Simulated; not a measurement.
## LiHg: levels along high-symmetry lines

```yaml
crystal:
  lattice:
    - [3.30133, 0.00000, 0.00000]
    - [0.00000, 3.30133, 0.00000]
    - [0.00000, 0.00000, 3.30133]
  atoms:
    - { symbol: Li, position: [0.50000, 0.50000, 0.50000] }
    - { symbol: Hg, position: [0.00000, 0.00000, 0.00000] }
```

Atoms are numbered in the order listed.

Structure from Materials Project entry mp-2012 (possibly hypothetical), not relaxed further.

Spin–orbit coupling is left out, though it moves levels of the heavy atoms by tenths of an eV or more.

These are results of DFT, r2SCAN, all-electron LAPW, scalar-relativistic, not measurements.

Sampling and basis: a Γ-centred 10×10×10 k mesh, Fermi–Dirac smearing of 0.05 eV, basis error target 0.25 meV/atom, no spin polarisation.

Points in fractions of the reciprocal vectors of this cell: Γ (0, 0, 0), X (0, 0.5, 0), M (0.5, 0.5, 0), R (0.5, 0.5, 0.5). The path joins them by straight lines in the order Γ–X–M–Γ–R–X–R–M; legs that retrace an earlier one aren't tabulated. Energies are in eV from the Fermi level.

Problem. Metal or insulator at this level of theory?

Solution. No gap opens: metallic or semimetallic.

Problem. Tabulate bands 16 to 21, counted from the lowest band of the run, along the path.

Solution. 
```tsv
k (1/Å)	point	band 16	band 17	band 18	band 19	band 20	band 21
0.00	Γ	-7.19	-7.19	-7.19	5.44	5.44	5.44
0.14		-7.21	-7.21	-7.19	4.86	5.55	5.55
0.27		-7.28	-7.28	-7.18	3.58	5.88	5.88
0.41		-7.37	-7.37	-7.17	2.10	6.40	6.40
0.54		-7.46	-7.16	-7.03	0.62	7.11	7.11
0.68		-7.55	-7.15	-6.24	-0.79	7.95	7.95
0.82		-7.61	-7.15	-5.40	-2.00	8.89	8.89
0.95	X	-7.63	-7.15	-4.92	-2.61	9.55	9.55
1.09		-7.62	-7.17	-4.89	-2.53	8.38	9.49
1.22		-7.61	-7.22	-4.78	-2.32	6.58	8.46
1.36		-7.59	-7.30	-4.56	-2.03	4.75	7.55
1.50		-7.39	-7.32	-4.19	-1.69	2.99	6.79
1.63		-7.47	-7.00	-3.60	-1.39	1.34	6.22
1.77		-7.52	-6.80	-2.77	-1.18	-0.13	5.85
1.90	M	-7.54	-6.73	-2.02	-1.10	-1.10	5.73
2.10		-7.52	-6.86	-3.29	-0.83	0.16	5.99
2.29		-7.47	-7.18	-4.80	-0.10	1.56	6.87
2.48		-7.44	-7.40	-6.11	0.96	2.63	8.38
2.67		-7.36	-7.33	-7.13	2.22	3.50	7.33
2.86		-7.36	-7.28	-7.26	3.58	4.33	6.31
3.06		-7.24	-7.21	-7.21	4.84	5.09	5.66
3.25	Γ	-7.19	-7.19	-7.19	5.44	5.44	5.44
3.48		-7.24	-7.23	-7.23	4.94	4.94	5.32
3.72		-7.35	-7.35	-7.31	3.98	3.98	5.00
3.96		-7.54	-7.54	-6.56	3.12	3.12	4.54
4.19		-7.46	-7.46	-5.01	2.54	2.54	4.02
4.43		-7.10	-7.10	-3.03	2.29	2.29	3.52
4.66		-6.82	-6.82	-0.73	2.30	2.30	3.04
4.90	R	-6.71	-6.71	1.02	2.37	2.37	2.37
5.09		-6.81	-6.75	-0.22	1.76	2.65	3.11
5.28		-7.09	-6.87	-1.85	0.66	3.45	3.74
5.47		-7.44	-7.10	-3.18	-0.41	4.39	4.64
5.67		-7.65	-7.38	-4.09	-1.32	5.30	6.08
5.86		-7.75	-7.31	-4.61	-2.02	6.56	7.60
6.05		-7.66	-7.19	-4.85	-2.46	8.17	8.95
6.24	X	-7.63	-7.15	-4.92	-2.61	9.55	9.55
7.59	R	-6.71	-6.71	1.02	2.37	2.37	2.37
7.72		-6.78	-6.71	0.36	2.04	2.04	3.29
7.86		-6.98	-6.71	-0.47	1.33	1.33	4.87
8.00		-7.27	-6.72	-1.10	0.58	0.58	5.64
8.13		-7.58	-6.72	-1.54	-0.09	-0.09	5.67
8.27		-7.70	-6.73	-1.82	-0.63	-0.63	5.70
8.40		-7.58	-6.73	-1.97	-0.98	-0.98	5.72
8.54	M	-7.54	-6.73	-2.02	-1.10	-1.10	5.73
```

Run time: the run behind this (2 atoms in its input) took 15 s of wall time on one thread of Intel Xeon 6975P-C (Granite Rapids), with a peak memory of 0.46 GiB. Command: `dft run input.yaml --threads 1 --pin off --max-ram 2048MiB --backend cpu --events-out ev --progress --plain --runs-dir out`. The host was shared, so the time is rough. The program was a development build.
